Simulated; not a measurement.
Zone-centre phonons of BP at 22 GPa: input and output

Method: DFT PBE, scalar-relativistic, plane waves, PAW.

Launched with:
```bash
dft run input.yaml --threads 1 --pin off --max-ram 3072MiB --backend cpu --events-out ev --progress --plain --runs-dir out
```

Input (bare energies are in eV):
```yaml
crystal:
  lattice:
    - [3.0829047625, 0.0, 0.0]
    - [-1.5414523813, 2.6698738418, 0.0]
    - [0.0, 0.0, 5.1198736664]
  atoms:
    - { symbol: B, position: [0.6666666667, 0.3333333333, 0.5007597521] }
    - { symbol: B, position: [0.3333333333, 0.6666666667, 0.0007597521] }
    - { symbol: P, position: [0.6666666667, 0.3333333333, 0.8742402479] }
    - { symbol: P, position: [0.3333333333, 0.6666666667, 0.3742402479] }
basis:
  ecutwfc: 420
kpoints:
  mp_grid: { grid: [12, 12, 8] }
hamiltonian:
  xc: pbe
scf:
  occupations: { method: fixed }
output:
  eigenvalues: true
phonons:
  method: dfpt
  dielectric: true
  rigid_motions: translations
  eigenvectors: true
```

The end of the output:
```
--- Phonons (Γ-DFPT): 4 representative perturbations + reference, on 320 of 1152 k-points (Σ response iterations 12) ---
  k mesh reduced under 2 symmetry operations, with k and −k counted as one. Each operation leaves every solved perturbation unchanged. A smaller set is not considered because the run solves the response ...
  ASR residual: 1.734e-4 → 0.000e0 eV/Å²; symmetrization residual: 4.104e-6 eV/Å²
  ASR residual per site (eV/Å²): 1.11e-4 1.11e-4 1.73e-4 1.73e-4
  Γ frequencies (cm⁻¹): 0.00 0.00 0.00 205.21 205.21 562.11 850.77 856.90 856.90 879.87 887.67 887.67
  ε∞ (high-frequency dielectric tensor):
        8.971955     0.000000     0.000000
       -0.000000     8.971955     0.000000
        0.000000     0.000000     9.424805
  ε⁰ (static dielectric tensor: ions relaxed, cell fixed):
        9.248846     0.000000     0.000000
       -0.000000     9.248846     0.000000
        0.000000     0.000000     9.720071
  ε⁰ − ε∞ (ionic part):
        0.276891    -0.000000     0.000000
       -0.000000     0.276891     0.000000
        0.000000     0.000000     0.295266
  softest optical mode at Γ: 205.21 cm⁻¹; the repairs (sum rule, projections) moved no ω² at Γ by more than (2.01 cm⁻¹)²
  Born effective charges Z* (e; rows j = field, columns β = displacement):
    site 0:
        -0.86525    0.00000   -0.00000
         0.00000   -0.86525   -0.00000
        -0.00000    0.00000   -0.88564
    site 1:
        -0.86525   -0.00000    0.00000
         0.00000   -0.86525    0.00000
        -0.00000    0.00000   -0.88564
    site 2:
         0.86525    0.00000   -0.00000
        -0.00000    0.86525   -0.00000
         0.00000   -0.00000    0.88564
    site 3:
         0.86525    0.00000   -0.00000
        -0.00000    0.86525    0.00000
        -0.00000   -0.00000    0.88564
  Z* charge neutrality: 2.179e-3 e pre-enforcement
  solved inside a basis spanned on kpoints, on 12×12×8 k-points, its susceptibility summed on 20×20×10: ε∞ is read to err by 3.2e-2, Z* by 6.7e-3 e (field_mesh: kpoints solves on kpoints); Z* is corrected for ...
  optical modes at Γ without the LO–TO term, one row a degenerate level:
      ω (cm⁻¹) modes IR ((D/Å)²/amu)
        205.21      2             0.0000
        562.11      1             0.0000
        850.77      1             0.0000
        856.90      2             0.0000
        879.87      1             4.5165
        887.67      2             8.6217
  optical modes at Γ + LO–TO along q̂ = [1.0000, 0.0000, 0.0000]:
      ω (cm⁻¹) modes IR ((D/Å)²/amu)
        205.21      2             0.0000
        562.11      1             0.0000
        850.77      1             0.0000
        856.90      2             0.0000
        879.87      1             4.5165
        887.67      1             4.3109
        901.26      1             4.3109
  optical modes at Γ + LO–TO along q̂ = [0.0000, 1.0000, 0.0000]:
      ω (cm⁻¹) modes IR ((D/Å)²/amu)
        205.21      2             0.0000
        562.11      1             0.0000
        850.77      1             0.0000
        856.90      2             0.0000
        879.87      1             4.5165
        887.67      1             4.3109
        901.26      1             4.3109
  optical modes at Γ + LO–TO along q̂ = [0.0000, 0.0000, 1.0000]:
      ω (cm⁻¹) modes IR ((D/Å)²/amu)
        205.21      2             0.0000
        562.11      1             0.0000
        850.77      1             0.0000
        856.90      2             0.0000
        887.67      2             8.6217
        893.54      1             4.5165
```

The run took 71 s on 1 thread of AMD EPYC 9R45 96-Core Processor (Zen 5), with other jobs on the host, peak memory 1 GiB.

Other phases may be more stable at this pressure. The bands were filled as in an insulator; under compression the gap may have closed between mesh points.

This wurtzite form isn't the usual stable structure of the compound at low pressure.